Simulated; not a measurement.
Space group Pm-3m (No. 221). a = 4.155 Å, b = 4.155 Å, c = 4.155 Å, α = 90.00°, β = 90.00°, γ = 90.00°
```csv
atom,site,symmetry,x,y,z
La,1b,m-3m,0.5000,0.5000,0.5000
B,6e,4m.m,0.6998,0.0000,0.0000
```

Equation of state of this LaB₆ structure (not necessarily the ground state), with shape and atoms relaxed at each volume where symmetry leaves them free. It has no gap at any of these volumes. Computed with DFT PBE, scalar-relativistic, plane waves, PAW.

Plane waves to 420 eV, a k mesh through Γ of 8×8×8 on the computed 7-atom cell and Gaussian smearing (0.10 eV); no spin polarisation.

```csv
V (Å³/atom),E − E(largest V) (meV/atom),P (GPa)
9.017,49.50,28.09
9.324,4.06,19.48
9.632,-25.98,12.03
9.939,-42.72,5.58
10.246,-47.92,-0.02
10.554,-43.10,-4.88
10.861,-29.58,-9.09
11.271,0.00,-13.86
```

Q: Fit a third-order Birch–Murnaghan equation, E = E0 + (9V0B0/16)·[(x − 1)³B0' + (x − 1)²(6 − 4x)] with x = (V0/V)^(2/3), to E(V).

A: V0 = 10.25 Å³/atom, B0 = 174 GPa, B0' = 3.7.

Spin-orbit coupling is left out, which matters for the bands of heavy elements.

The cell was found by a structure search, and a cell as deposited in COD relaxes into it.

Run times: 3 of the runs behind this (PBE cell relaxation; inputs of 7 atoms) took 3.2 to 8 s of wall time each, on one thread of Intel Xeon 6975P-C (Granite Rapids). Launch command: `dft run input.yaml --threads 1 --pin off --max-ram 2560MiB --backend cpu --events-out ev --progress --plain --runs-dir out`. The hosts were shared, so the times are rough. The program was a development build.
